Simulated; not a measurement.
# TlF (I4/mmm): convergence with n extra bands

Aim: find how far n extra bands must go before the results for TlF settle, at PBE. This setting moves, with any that are tied to it; all else stays.

Program: an electronic-structure code. These are calculated values, not measurements. Logs are shortened: lines on timing, memory, paths and dates and some standing lists are left out, and cuts for length are marked.

## 1. The crystal as given

The structure is tetragonal, space group I4/mmm (No. 139). Conventional cell: a = 3.804 Å, b = 3.804 Å, c = 6.120 Å, α = 90.00°, β = 90.00°, γ = 90.00°. Around Tl (site symmetry 4/mmm) lie 6 F at 2.69 to 3.06 Å. F (site symmetry 4/mmm) is surrounded by 6 Tl at 2.69 to 3.06 Å.

## 2. With n extra bands 1

Contents of input.yaml:

```yaml
crystal:
  lattice:
    - [-1.902, 1.902, 3.06]
    - [1.902, -1.902, 3.06]
    - [1.902, 1.902, -3.06]
  atoms:
    - { symbol: Tl, position: [0.0, 0.0, 0.0] }
    - { symbol: F, position: [0.5, 0.5, 0.0] }
kpoints:
  mp_grid: { grid: [10, 10, 10] }
scf:
  occupations: { method: fermi_dirac, width: 0.05 }
  n_extra_bands: 1
hamiltonian:
  xc: pbe
  pseudopotentials: { kind: all_electron, lapw: { basis_error: 0.001 } }
output:
  forces: true
  stress: true
  eigenvalues: true
```

Potentials or basis: all-electron LAPW, scalar-relativistic.

On the command line:

```sh
dft run input.yaml --threads 1 --pin off --max-ram 3072MiB --backend cpu --events-out ev --progress --plain --runs-dir out
```

The program printed:

```text
Warning: RAYON_NUM_THREADS=1 ignored (pool sized by the plan → 1); use --threads N
LAPW: plane waves up to 7.837 Å⁻¹, error target 1.0e-3 eV per atom; small_component_spin mean_spin; F in spheres of 1.207 Å, 7 of its electrons in bands, Dirac shells []; Tl in spheres of 1.483 Å, 35 of its electrons in bands, Dirac shells [] (how accurate: hamiltonian.pseudopotentials.lapw.basis_error, Limitations)
scf.n_extra_bands = 1 over 21 filled bands (N_el = 42.0): the run solves 22 bands
Engine: dft, x86_64-unknown-linux-gnu
Pseudopotentials: kind: all_electron
Pseudopotential: Tl, LAPW, valence charge 35, lapw/all_electron/scalar/gaussian/Tl, Koelling and Harmon's equation, gaussian nucleus
Pseudopotential: F, LAPW, valence charge 7, lapw/all_electron/scalar/gaussian/F, Koelling and Harmon's equation, gaussian nucleus
Functional definition: PBE
  parameter kappa = 0.804
  parameter beta = 0.06672455060314922
  exchange = pbe_x(kappa = kappa, mu = beta*pi^2/3)
  correlation = pbe_c(beta = beta)
Crystal: 2 atoms, lattice volume = 44.279 Å³
Basis set: ecut = 233.97569852709978 eV, 355 PW (Γ), FFT grids on a1+a3, a2+a3, a3, exchange–correlation at level 2
Bands: 22, of which v1, the nominal top of the filled ones, is band 21 counted from 1 (20 counted from 0)
Symmetry: 16 space group operations
Space group: I4/mmm (ITA 139), of the structure as read, at distance tolerance 3.5e-5 Å
k-points: 102 of 1000
Non-local potential: Tl, projectors of the file, none
Non-local potential: F, projectors of the file, none
Initial density: superposition of atomic densities (chi_scale 0.1, normalization cell, long waves kept (reshape's long-wave potential 0.01 eV rms))
Initial wavefunctions: plane waves of lowest kinetic energy (no species holds an atomic orbital)
Functional: x = pbe(κ = 0.804, μ = 0.2195149727645171), c = pbe(β = 0.06672455060314922)
iter 1 solved again at ethr=3.16e-3 eV; its pass at ethr=1.00e-1 eV (dr2=1.33e0 eV) is discarded
SCF iter   1: F=—  HF=-553496.884307 eV  |F-HF|=—  |Δ(HF+E_count)|=         —  Δρ=4.04e-2  dr2=1.33e0  ethr=3.16e-3  ⟨swp⟩=2.0  Hψ=14076  notcnv=0
preconditioner: auto → none  [insulator: Δε(μ)=3.278 eV  Ē_g=12.634 eV  σ=0.050 eV  W_gap=1.00  n_scr=14 (ndim 8)  ℏωp=25.0 eV  f_vac=0.150  D(μ)=0.00/eV (n_scr^D=0)  ε∞_Penn≈4.9]
iter 2 solved again at ethr=2.62e-4 eV; its pass at ethr=3.16e-3 eV (dr2=1.10e-1 eV) is discarded
SCF iter   2: F=—  HF=-553496.126011 eV  |F-HF|=—  |Δ(HF+E_count)|=   7.58e-1  Δρ=1.38e-2  dr2=1.10e-1  ethr=2.62e-4  ⟨swp⟩=2.0  Hψ=12450  notcnv=0
SCF iter   3: F=—  HF=-553495.600805 eV  |F-HF|=—  |Δ(HF+E_count)|=   5.25e-1  Δρ=1.06e-2  dr2=9.48e-2  ethr=2.62e-4  ⟨swp⟩=3.0  Hψ=7650  notcnv=0
SCF iter   4: F=—  HF=-553495.591742 eV  |F-HF|=—  |Δ(HF+E_count)|=         —  Δρ=5.55e-3  dr2=2.40e-2  ethr=2.26e-4  ⟨swp⟩=3.0  Hψ=6878  notcnv=0
the basis was enlarged: its passes take 48.1 KiB over the memory plan, 1 of 1 planned eigensolver slots
SCF iter   5: F=—  HF=-553495.572274 eV  |F-HF|=—  |Δ(HF+E_count)|=   1.95e-2  Δρ=2.29e-3  dr2=4.07e-3  ethr=5.70e-5  ⟨swp⟩=2.1  Hψ=7089  notcnv=0
SCF iter   6: F=—  HF=-553495.568176 eV  |F-HF|=—  |Δ(HF+E_count)|=   4.10e-3  Δρ=2.10e-4  dr2=3.29e-5  ethr=9.69e-6  ⟨swp⟩=2.9  Hψ=7253  notcnv=0
SCF iter   7: F=—  HF=-553495.568129 eV  |F-HF|=—  |Δ(HF+E_count)|=   4.67e-5  Δρ=4.95e-5  dr2=1.85e-6  ethr=7.84e-8  ⟨swp⟩=3.0  Hψ=7297  notcnv=0
SCF iter   8: F=—  HF=-553495.568135 eV  |F-HF|=—  |Δ(HF+E_count)|=   6.00e-6  Δρ=6.89e-6  dr2=3.71e-8  ethr=4.39e-9  ⟨swp⟩=3.0  Hψ=7366  notcnv=0
SCF iter   9: F=-553495.568135 eV  HF=-553495.568135 eV  |F-HF|=0.00e0  |Δ(HF+E_count)|=   3.06e-8  Δρ=7.36e-7  dr2=3.28e-10  ethr=8.83e-11  ⟨swp⟩=3.0  Hψ=7415  notcnv=0
SCF 1 converged in 9 iterations: F = -553495.568135 eV  dr2 = 3.28e-10
SCF converged after 9 iterations
Free energy (F): -553495.568135 eV
Harris-Foulkes:  -553495.568135 eV  (|F-HF|=0.00e0)
Internal energy: -553495.568135 eV  (E = F + TS)
E sigma→0 (E₀):  -553495.568135 eV
Fermi energy:    9.738978 eV
--- Per-component energies (eV) ---
  E_band       = -1973.749592
  E_kinetic    = 635264.056881
  E_xc         = -10639.952624
  E_electrostatic = -1178119.672392  (all electrons and nuclei)
  E_smearing   = -0.000000  (= −TS)
  E_closure    = 0.000000  (closes the sum)
  E_atoms      = -553488.183907  (free atoms, spherical and without spin; not in F)
  Σ components = -553495.568135   (vs F -553495.568135, Δ=0.00e0)
  Basis errors (estimates in eV, not in F): energy 3.8e-4 per atom: plane waves 3.6e-4 (1.9e-4 summed), levels above the bands 1.4e-29, relativity 6.6e-8, radial functions 2.1e-5, core shells 5.2e-7; eigenvalues (radial functions only) 1.6e-6; not estimated: angular momenta, meshes, grids; target (lapw.basis_error) 1.0e-3; muffin-tin radii F 1.207 Å, Tl 1.483 Å
--- Forces (eV/Å), atoms counted from 1 ---
  atom   1  Tl    -0.00000000     0.00000000     0.00000000
  atom   2  F     -0.00000000     0.00000000     0.00000000
  max |Σ_I F_I| component: 2.17e-30 eV/Å
--- Stress (GPa, compression-positive) ---
        3.930033      -0.000000       0.000000
       -0.000000       3.930033       0.000000
        0.000000       0.000000      -0.415526
  P = ⅓ Tr σ = 2.4815 GPa (24.815 kbar)
--- Band table (eV; the first three rows and the last of 102) ---
  k-point 0: bands = ["-115.9685", "-99.2728", "-99.2725", "-99.2725", "-99.2720", "-99.2683", "-99.2603", "-99.2603", "-61.2527", "-61.1990", "-61.1990", "-12.3778", "-0.8647", "-0.8111", "-0.8111", "-0.7881", "-0.6405", "3.8412", "6.0214", "6.0214", "6.2907", "17.2964"]
  k-point 1: bands = ["-115.9685", "-99.2728", "-99.2725", "-99.2725", "-99.2720", "-99.2683", "-99.2603", "-99.2603", "-61.2528", "-61.1990", "-61.1990", "-12.3670", "-0.8404", "-0.8220", "-0.8035", "-0.7926", "-0.6670", "3.7381", "5.9896", "6.2821", "6.4420", "16.8486"]
  k-point 2: bands = ["-115.9685", "-99.2728", "-99.2725", "-99.2725", "-99.2720", "-99.2683", "-99.2603", "-99.2603", "-61.2528", "-61.1993", "-61.1992", "-12.3428", "-0.8503", "-0.8150", "-0.7808", "-0.7729", "-0.6852", "3.7060", "5.8911", "6.2436", "7.2218", "15.2716"]
  k-point 101: bands = ["-115.9685", "-99.2728", "-99.2725", "-99.2725", "-99.2720", "-99.2683", "-99.2603", "-99.2603", "-61.2532", "-61.1991", "-61.1991", "-12.3323", "-0.9275", "-0.7505", "-0.6739", "-0.6739", "-0.6011", "5.2242", "5.8140", "5.8140", "5.8395", "11.8852"]
```

It took 16 s on 1 thread of AMD EPYC 7R43 (Zen 3), shared host; peak memory 0.46 GiB.

What came out:

```yaml
Free_energy: -553495.5681 eV
Pressure: 2.5 GPa
Band_gap_on_the_k_mesh: 2.04 eV, direct
```

## 3. With n extra bands 2

Edit input.yaml of step 2 so:

```diff
@@ -12,3 +12,3 @@
   occupations: { method: fermi_dirac, width: 0.05 }
-  n_extra_bands: 1
+  n_extra_bands: 2
 hamiltonian:
```

Potentials or basis: all-electron LAPW, scalar-relativistic.

On the command line:

```sh
dft run input.yaml --threads 1 --pin off --max-ram 3072MiB --backend cpu --events-out ev --progress --plain --runs-dir out
```

Run time: 17 s. Hardware: 1 thread of AMD EPYC 7R43 (Zen 3), shared host; peak memory 0.45 GiB.

Results:

```yaml
Free_energy: -553495.5681 eV
Pressure: 2.5 GPa
Band_gap_on_the_k_mesh: 2.04 eV, direct
```

## 4. With n extra bands 4

Edit input.yaml of step 3 so:

```diff
@@ -12,3 +12,3 @@
   occupations: { method: fermi_dirac, width: 0.05 }
-  n_extra_bands: 2
+  n_extra_bands: 4
 hamiltonian:
```

On the command line:

```sh
dft run input.yaml --threads 1 --pin off --max-ram 3072MiB --backend cpu --events-out ev --progress --plain --runs-dir out
```

Run time: 18 s. Hardware: 1 thread of AMD EPYC 7R43 (Zen 3), shared host; peak memory 0.47 GiB.

What came out:

| Item | Value |
| --- | --- |
| Free energy | -553495.5681 eV |
| Pressure | 2.5 GPa |
| Band gap on the k mesh | 2.04 eV, direct |

## 5. With n extra bands 8

Edit input.yaml of step 4 so:

```diff
@@ -12,3 +12,3 @@
   occupations: { method: fermi_dirac, width: 0.05 }
-  n_extra_bands: 4
+  n_extra_bands: 8
 hamiltonian:
```

On the command line:

```sh
dft run input.yaml --threads 1 --pin off --max-ram 3072MiB --backend cpu --events-out ev --progress --plain --runs-dir out
```

Wall time 20 s (1 thread of AMD EPYC 7R43 (Zen 3), shared host); peak memory 0.49 GiB.

Results:

* Free energy: -553495.5681 eV
* Pressure: 2.5 GPa
* Band gap on the k mesh: 2.04 eV, direct

## 6. With n extra bands 16

Edit input.yaml of step 5 so:

```diff
@@ -12,3 +12,3 @@
   occupations: { method: fermi_dirac, width: 0.05 }
-  n_extra_bands: 8
+  n_extra_bands: 16
 hamiltonian:
```

Potentials or basis: all-electron LAPW, scalar-relativistic.

On the command line:

```sh
dft run input.yaml --threads 1 --pin off --max-ram 3072MiB --backend cpu --events-out ev --progress --plain --runs-dir out
```

It took 24 s on 1 thread of AMD EPYC 7R43 (Zen 3), shared host; peak memory 0.53 GiB.

It converged, with:

```
Free energy            : -553495.5681 eV
Pressure               : 2.5 GPa
Band gap on the k mesh : 2.04 eV, direct
```

## 7. With n extra bands 32

Edit input.yaml of step 6 so:

```diff
@@ -12,3 +12,3 @@
   occupations: { method: fermi_dirac, width: 0.05 }
-  n_extra_bands: 16
+  n_extra_bands: 32
 hamiltonian:
```

On the command line:

```sh
dft run input.yaml --threads 1 --pin off --max-ram 3072MiB --backend cpu --events-out ev --progress --plain --runs-dir out
```

It took 36 s on 1 thread of AMD EPYC 7R43 (Zen 3), shared host; peak memory 0.59 GiB.

Results (log left out):

| Item | Value |
| --- | --- |
| Free energy | -553495.5681 eV |
| Pressure | 2.5 GPa |
| Band gap on the k mesh | 2.04 eV, direct |

## 8. Summary

```
n extra bands  energy less the tightest run, at zero smearing (meV/atom)  SCF cycles  CPU time (s)  peak memory (GiB)
            1                                                       0.00           9            16               0.46
            2                                                       0.00           9            17               0.45
            4                                                       0.00           9            18               0.47
            8                                                       0.00           9            20               0.49
           16                                                       0.00           9            24               0.53
           32                                                       0.00           9            36               0.59
```

Against the tightest run, the energy stays within 1 meV/atom from 1 on. The tightest run that finished is the yardstick and may itself not be fully converged.

Caveats: spin-orbit coupling is left out, which as a rule narrows the gap of such compounds by several tenths of an eV.
